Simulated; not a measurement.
**How the vibrations of Al₃Cu change with volume**

All numbers below come from DFT PBE, scalar-relativistic, plane waves, PAW. Settings: 420 eV plane-wave cutoff, Γ-centred 16×16×6 mesh, Fermi-Dirac smearing of 0.15 eV. No spin polarisation. Phonons by linear response, acoustic sum rule imposed.

Equilibrium structure at this level:
```
Al Cu
1.0
     2.80960    0.00000    0.00000
     0.00000    2.80960    0.00000
     0.00000    0.00000    7.64462
Al Cu
3 1
Direct
  0.00000 0.00000 0.50000
  0.50000 0.50000 0.22347
  0.50000 0.50000 0.77653
  0.00000 0.00000 0.00000
```

In a metal, frequencies depend on the k mesh and the smearing, soft modes most.

Cells at 0.98 and 1.02 times the equilibrium volume were relaxed in shape and atoms as far as symmetry leaves them free; γ = −d ln ν / d ln V, modes matched by rank.

(1) Give the optical frequencies at Γ (cm⁻¹) at the three volumes and the mode Grüneisen parameters.

(2) What pressures hold the two strained cells, and what bulk modulus follows?

## Answers

(1)
| 0.98 V | V | 1.02 V | γ | degeneracy |
| --- | --- | --- | --- | --- |
| 99 | 91 | 82 | 4.65 | 2 |
| 165 | 159 | 152 | 2.06 | 2 |
| 196 | 189 | 182 | 1.91 | 1 |
| 203 | 195 | 187 | 2.13 | 2 |
| 247 | 238 | 230 | 1.78 | 1 |
| 298 | 286 | 274 | 2.13 | 1 |

(2) 1.96 GPa at 0.98 V and -1.74 GPa at 1.02 V, so B = −dP/d ln V ≈ 93 GPa.

Wall times, where recorded: PBE fixed-volume relaxation (2 runs, 4 atoms), 18 s each; PBE cell relaxation (4 atoms), 33 s; PBE phonon run (3 runs), 81 s to 2.1 min each. They ran on one thread of AMD EPYC 9R45 (Zen 5) or Intel Xeon 6975P-C (Granite Rapids). The times give a sense of scale, and aren't a controlled comparison. The hosts were shared with other jobs. The program was a development build.
